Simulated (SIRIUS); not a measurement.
# SiRu (Pm-3m) in SIRIUS: reference runs

Aim: a first look at SiRu with PBEsol, on the cell as given and on a disturbed one.

All numbers are computed with SIRIUS 7.12.0; they aren't measurements. Logs are shortened: lines on timing, memory, paths and dates and some standing lists are left out, and cuts for length are marked. The log counts tension as positive stress, the text compression.

### 1 The structure

Symmetry: Pm-3m, No. 221, cubic system. Conventional cell: a = 2.916 Å, b = 2.916 Å, c = 2.916 Å, α = 90.00°, β = 90.00°, γ = 90.00°. Ru (site symmetry m-3m) has 8 Si at 2.53 Å as nearest neighbours. Si (site symmetry m-3m) is surrounded by 8 Ru at 2.53 Å.

The cell comes from a database or a generator and needn't be the stable form of this composition.

### 2 Single point, PBEsol

File sirius.json:

```json
{
  "control": {
    "processing_unit": "cpu",
    "verbosity": 2,
    "num_bands_to_print": 17,
    "print_forces": true,
    "print_stress": true
  },
  "parameters": {
    "electronic_structure_method": "pseudopotential",
    "xc_functionals": ["XC_GGA_X_PBE_SOL", "XC_GGA_C_PBE_SOL"],
    "gk_cutoff": 9.2,
    "pw_cutoff": 18.4,
    "ngridk": [9, 9, 9],
    "shiftk": [0, 0, 0],
    "smearing": "fermi_dirac",
    "smearing_width": 0.0018374661,
    "num_bands": 17,
    "num_mag_dims": 0,
    "num_dft_iter": 100,
    "energy_tol": 1e-08,
    "density_tol": 1e-06
  },
  "iterative_solver": {
    "type": "davidson",
    "min_tolerance": 1e-10
  },
  "mixer": {
    "type": "anderson",
    "beta": 0.7,
    "max_history": 8
  },
  "settings": {
    "tol_ne": 1e-10,
    "pseudo_grid_cutoff": 6.5
  },
  "unit_cell": {
    "lattice_vectors": [
      [5.510675837729, 0.0, 0.0],
      [0.0, 5.510675837729, 0.0],
      [0.0, 0.0, 5.510675837729]
    ],
    "atom_coordinate_units": "lattice",
    "atom_types": ["Ru", "Si"],
    "atom_files": {
      "Si": "Si.json",
      "Ru": "Ru.json"
    },
    "atoms": {
      "Ru": [
        [0.0, 0.0, 0.0]
      ],
      "Si": [
        [0.5, 0.5, 0.5]
      ]
    }
  }
}
```

Potentials or basis: PseudoDojo 0.4.1 PBEsol standard (scalar relativistic).

Run with:

```bash
$ upf_to_json Si.upf
$ upf_to_json Ru.upf
$ OMP_NUM_THREADS=1 sirius.scf --input=sirius.json --output=out.json --task=0
```

Standard output:

```text
[info] SIRIUS version : 7.12.0
[info] number of MPI ranks           : 1
[info] MPI grid                      : 1 1
[info] maximum number of OMP threads : 1
[fft] FFT context for density and potential
[fft] =====================================
[fft]   comm size                             : 1
[fft]   plane wave cutoff                     : 18.4
[fft]   grid size                             : 36 36 36   total : 46656
[fft]   grid limits                           : -17 18   -17 18   -17 18
[fft]   number of G-vectors within the cutoff : 8779
[fft]   local number of G-vectors             : 8779
[fft]   number of G-shells                    : 502
[fft] FFT context for coarse grid
[fft] =====================================
[fft]   comm size                             : 1
[fft]   plane wave cutoff                     : 18.4
[fft]   grid size                             : 36 36 36   total : 46656
[fft]   grid limits                           : -17 18   -17 18   -17 18
[fft]   number of G-vectors within the cutoff : 8779
[fft]   local number of G-vectors             : 8779
[fft]   number of G-shells                    : 502
[unit cell] lattice vectors
[unit cell]   a1 :       5.5106758377      0.0000000000      0.0000000000
[unit cell]   a2 :       0.0000000000      5.5106758377      0.0000000000
[unit cell]   a3 :       0.0000000000      0.0000000000      5.5106758377
[unit cell] reciprocal lattice vectors
[unit cell]   b1 :       1.1401841611      0.0000000000      0.0000000000
[unit cell]   b2 :       0.0000000000      1.1401841611      0.0000000000
[unit cell]   b3 :       0.0000000000      0.0000000000      1.1401841611
[unit cell] unit cell volume :       167.34571405 [a.u.^3]
[unit cell] 1/sqrt(omega)    :         0.07730235
[unit cell] MT volume        :         0.00000000 ( 0.00%)
[unit cell] IT volume        :       167.34571405 (100.00%)
[unit cell] number of atom types : 2
[unit cell] type id : 0 symbol : Ru mt_radius :  15.830000 num_atoms : 1
[unit cell] type id : 1 symbol : Si mt_radius :  15.090000 num_atoms : 1
[unit cell] total number of atoms : 2
[unit cell] number of symmetry classes : 2
[unit cell] number of PAW atoms : 0
[unit cell] atom id  type id  class id             position                      vector_field
[unit cell] ------------------------------------------------------------------------------------------
[unit cell]      0        0        0      0.00000   0.00000   0.00000      0.00000   0.00000   0.00000
[unit cell]      1        1        1      0.50000   0.50000   0.50000      0.00000   0.00000   0.00000
[unit cell] atom id         position (Cartesian, a.u.)
[unit cell] ---------------------------------------------
[unit cell]      0       0.000000    0.000000    0.000000
[unit cell]      1       2.755338    2.755338    2.755338
[unit cell] class id : 0 atom id : 0
[unit cell] class id : 1 atom id : 1
[unit cell] minimum bond length:     4.772385
[unit cell] total number of pseudo wave-functions: 14
[sym] space group number   : 221
[sym] international symbol : Pm-3m
[sym] Hall symbol          : -P 4 2 3
[sym] space group transformation matrix :
[sym]   1.0000  0.0000  0.0000
[sym]   0.0000  1.0000  0.0000
[sym]   0.0000  0.0000  1.0000
[sym] space group origin shift :
[sym]   0.0000  0.0000  0.0000
[sym] number of space group operations  : 48
[sym] number of magnetic group operations : 48
[sym] metric tensor error: 0.0000e+00
[sym] rotation matrix error: 0.0000e+00
[... 264 lines left out ...]
[find] Free energy (E-TS)             :    -105.30821363 (Ha),    -210.61642726 (Ry)
[find] band gap (eV)                  :       0.00000000
[find] Efermi                         :       0.72294388
[find] iteration : 10, RMS (target) : 3.0574e-06 (1.0000e-06) , energy difference (target) : 8.5596e-09 (1.0000e-08)
[find] bands are converged : true
[find] iterative solver converged : false
[find] +------------------------------+
[find] | SCF iteration  11 out of 100|
[find] +------------------------------+
[diagonalize] iterative solver tolerance (occupied, empty): 3.05738e-07 3.05738e-07
[diagonalize] average number of iterations: 1.94286
[diagonalize] Lowest band energies
[diagonalize] ik:    0   -1.956440   -0.852370   -0.852370   -0.852370    0.235655    0.530663    0.530663    0.688036    0.688036    0.688036    0.818802    0.818802    0.818802    1.067450    1.067450    1.143331    1.429573
[diagonalize] ik:    1   -1.956342   -0.853612   -0.852261   -0.852261    0.244497    0.531055    0.534282    0.670736    0.670736    0.689432    0.789748    0.842479    0.842479    1.046419    1.087456    1.175735    1.351946
[diagonalize] ik:    2   -1.956095   -0.856730   -0.851984   -0.851984    0.270152    0.521573    0.544055    0.639714    0.639714    0.693038    0.750234    0.893320    0.893320    0.999916    1.104228    1.263555    1.272065
[diagonalize] ik:    3   -1.955813   -0.860235   -0.851668   -0.851668    0.310162    0.484529    0.556471    0.613956    0.613956    0.697273    0.745533    0.953724    0.954255    0.954255    1.110870    1.176839    1.176839
[diagonalize] ik:    4   -1.955629   -0.862499   -0.851462   -0.851462    0.358976    0.430650    0.565544    0.599967    0.599967    0.700118    0.760790    0.925580    1.020895    1.020895    1.097010    1.097010    1.109852
[diagonalize] ...
[diagonalize] ik:   30   -1.954512   -0.860615   -0.860587   -0.854580    0.397028    0.500204    0.504721    0.608373    0.698521    0.700599    0.743655    0.762373    0.891864    0.953554    1.085260    1.096040    1.308423
[diagonalize] ik:   31   -1.954597   -0.858501   -0.858258   -0.858258    0.393882    0.498441    0.498441    0.648422    0.658094    0.658094    0.747192    0.857202    0.857202    1.013231    1.048242    1.048242    1.358213
[diagonalize] ik:   32   -1.954420   -0.860464   -0.858145   -0.857998    0.409809    0.486141    0.486494    0.661827    0.662472    0.713754    0.717299    0.798978    0.913025    0.978582    1.004100    1.060308    1.311906
[diagonalize] ik:   33   -1.954243   -0.860191   -0.860165   -0.857810    0.423236    0.476348    0.478026    0.667431    0.674701    0.721492    0.742390    0.796512    0.881465    0.959303    1.020564    1.024509    1.247002
[diagonalize] ik:   34   -1.954067   -0.859924   -0.859889   -0.859889    0.446739    0.463859    0.463859    0.627226    0.728573    0.728573    0.780562    0.837869    0.837869    0.968688    0.968688    0.984346    1.182546
[find] Charges and magnetic moments
[find] --------------------------------------------------------------------------------
[find] total charge          : 20.000000
[find] Energy
[find] --------------------------------------------------------------------------------
[find] valence_eval_sum               :      -2.44069110
[find] <rho|V^{XC}>                   :     -15.82852264
[find] <rho|E^{XC}>                   :     -18.66698813
[find] <mag|B^{XC}>                   :       0.00000000
[find] <rho|V^{H}>                    :      41.38537485
[find] one-electron contribution      :     -27.99754331 (Ha),     -55.99508662 (Ry)
[find] hartree contribution           :      20.69268743
[find] xc contribution                :     -18.66698813
[find] ewald contribution             :     -79.33625061
[find] PAW contribution               :       0.00000000
[find] smearing (-TS)                 :      -0.00011669
[find] SCF correction                 :      -0.00000232
[find] Total energy                   :    -105.30809694 (Ha),    -210.61619389 (Ry)
[find] Free energy (E-TS)             :    -105.30821363 (Ha),    -210.61642726 (Ry)
[find] band gap (eV)                  :       0.00000000
[find] Efermi                         :       0.72294397
[find] iteration : 11, RMS (target) : 5.6843e-07 (1.0000e-06) , energy difference (target) : -6.4622e-10 (1.0000e-08)
[find] bands are converged : true
[find] iterative solver converged : false
[find] converged after 12 SCF iterations!
[find] Charges and magnetic moments
[find] --------------------------------------------------------------------------------
[find] total charge          : 20.000000
[find] Energy
[find] --------------------------------------------------------------------------------
[find] valence_eval_sum               :      -2.44069110
[find] <rho|V^{XC}>                   :     -15.82852264
[find] <rho|E^{XC}>                   :     -18.66698813
[find] <mag|B^{XC}>                   :       0.00000000
[find] <rho|V^{H}>                    :      41.38537485
[find] one-electron contribution      :     -27.99754331 (Ha),     -55.99508662 (Ry)
[find] hartree contribution           :      20.69268743
[find] xc contribution                :     -18.66698813
[find] ewald contribution             :     -79.33625061
[find] PAW contribution               :       0.00000000
[find] smearing (-TS)                 :      -0.00011669
[find] SCF correction                 :      -0.00000232
[find] Total energy                   :    -105.30809694 (Ha),    -210.61619389 (Ry)
[find] Free energy (E-TS)             :    -105.30821363 (Ha),    -210.61642726 (Ry)
[find] band gap (eV)                  :       0.00000000
[find] Efermi                         :       0.72294397
[ground_state] === stress tensor components [kbar] ===
[ground_state] === stress_kin ===
[ground_state] -40404.319702    0.000000    0.000000
[ground_state]     0.000000-40404.319702    0.000000
[ground_state]     0.000000    0.000000-40404.319702
[ground_state] === stress_har ===
[ground_state] -12126.588889    0.000000   -0.000000
[ground_state]     0.000000-12126.588889    0.000000
[ground_state]    -0.000000    0.000000-12126.588889
[ground_state] === stress_ewald ===
[ground_state] 46493.627209    0.000000    0.000000
[ground_state]     0.00000046493.627209    0.000000
[ground_state]     0.000000    0.00000046493.627209
[ground_state] === stress_vloc ===
[ground_state] 17372.983172    0.000000   -0.000000
[ground_state]     0.00000017372.983172    0.000000
[ground_state]    -0.000000    0.00000017372.983172
[ground_state] === stress_xc ===
[ground_state] -4911.457294    0.000000    0.000000
[ground_state]     0.000000-4911.457294   -0.000000
[ground_state]     0.000000   -0.000000-4911.457294
[ground_state] === stress_core ===
[ground_state] 13319.323356    0.000000    0.000000
[ground_state]     0.00000013319.323356    0.000000
[ground_state]     0.000000    0.00000013319.323356
[ground_state] === stress_nonloc ===
[ground_state] -19730.837806    0.000000   -0.000000
[ground_state]     0.000000-19730.837806    0.000000
[ground_state]    -0.000000    0.000000-19730.837806
[ground_state] === stress_us_nl ===
[ground_state] -19730.837806    0.000000   -0.000000
[ground_state]     0.000000-19730.837806    0.000000
[ground_state]    -0.000000    0.000000-19730.837806
[ground_state] === stress_total ===
[ground_state]    12.730046    0.000000   -0.000000
[ground_state]     0.000000   12.730046    0.000000
[ground_state]    -0.000000    0.000000   12.730046
[ground_state] ==== total Forces in Ha/bohr =====
[ground_state] atom:    0, force:       0.0000000      0.0000000      0.0000000
[ground_state] atom:    1, force:       0.0000000      0.0000000      0.0000000
[ground_state] ==== ultrasoft contribution from Qij =====
[ground_state] atom:    0, force:       0.0000000      0.0000000      0.0000000
[ground_state] atom:    1, force:       0.0000000      0.0000000      0.0000000
[ground_state] ==== non-local contribution from Beta-projector =====
[ground_state] atom:    0, force:       0.0000000      0.0000000      0.0000000
[ground_state] atom:    1, force:       0.0000000      0.0000000      0.0000000
[ground_state] ==== contribution from local potential =====
[ground_state] atom:    0, force:       0.0000000      0.0000000      0.0000000
[ground_state] atom:    1, force:       0.0000000      0.0000000      0.0000000
[ground_state] ==== contribution from core density =====
[ground_state] atom:    0, force:       0.0000000      0.0000000      0.0000000
[ground_state] atom:    1, force:       0.0000000      0.0000000      0.0000000
[ground_state] ==== Ewald forces from ions =====
[ground_state] atom:    0, force:       0.0000000      0.0000000      0.0000000
[ground_state] atom:    1, force:       0.0000000      0.0000000      0.0000000
[~DFT_ground_state] local op. applied: 15496
[~DFT_ground_state] evp. work count: 3842.37
[~DFT_ground_state] number of iterative solver steps: 741
```

Wall time 28 s (1 thread of Intel Xeon Platinum 8259CL at 2.50GHz (Skylake/Cascade Lake), shared host); peak memory 0.24 GiB.

Results:

| Property | Result |
| --- | --- |
| Free energy | -2865.5825 eV |
| Pressure | -1.3 GPa |
| Band gap on the k mesh | none (metal or under the smearing width) |

### 3 Single point, PBEsol (atoms moved at random, drawn with an rms of 0.05 Å)

sirius.json, as its differences from that of step 2:

```diff
@@ -38,6 +38,7 @@
     "lattice_vectors": [
-      [5.510675837729, 0.0, 0.0],
-      [0.0, 5.510675837729, 0.0],
-      [0.0, 0.0, 5.510675837729]
+      [1.0, 0.0, 0.0],
+      [0.0, 1.0, 0.0],
+      [0.0, 0.0, 1.0]
     ],
+    "lattice_vectors_scale": 5.5106758377,
     "atom_coordinate_units": "lattice",
@@ -50,6 +51,6 @@
       "Ru": [
-        [0.0, 0.0, 0.0]
+        [-0.006762, -0.012727, -0.007511]
       ],
       "Si": [
-        [0.5, 0.5, 0.5]
+        [0.496187, 0.512719, 0.509741]
       ]
```

Potentials or basis: PseudoDojo 0.4.1 PBEsol standard (scalar relativistic).

Run with:

```bash
$ upf_to_json Si.upf
$ upf_to_json Ru.upf
$ OMP_NUM_THREADS=1 sirius.scf --input=sirius.json --output=out.json --task=0
```

Wall time 4.5 min (1 thread of Intel Xeon Platinum 8259CL at 2.50GHz (Skylake/Cascade Lake), shared host); peak memory 1.6 GiB.

Results (log left out):

```
Free energy            : -2865.5626 eV
Pressure               : -0.5 GPa
Largest force          : 0.448 eV/Å
Band gap on the k mesh : none (metal or under the smearing width)
```

Forces in eV/Å, atoms in the order of the input:
```
Ru   0.043  0.368  0.251
Si  -0.043 -0.368 -0.251
```

Stress tensor (GPa, compression positive):
```
-0.46  0.17  0.11
 0.17 -0.63  0.98
 0.11  0.98 -0.53
```
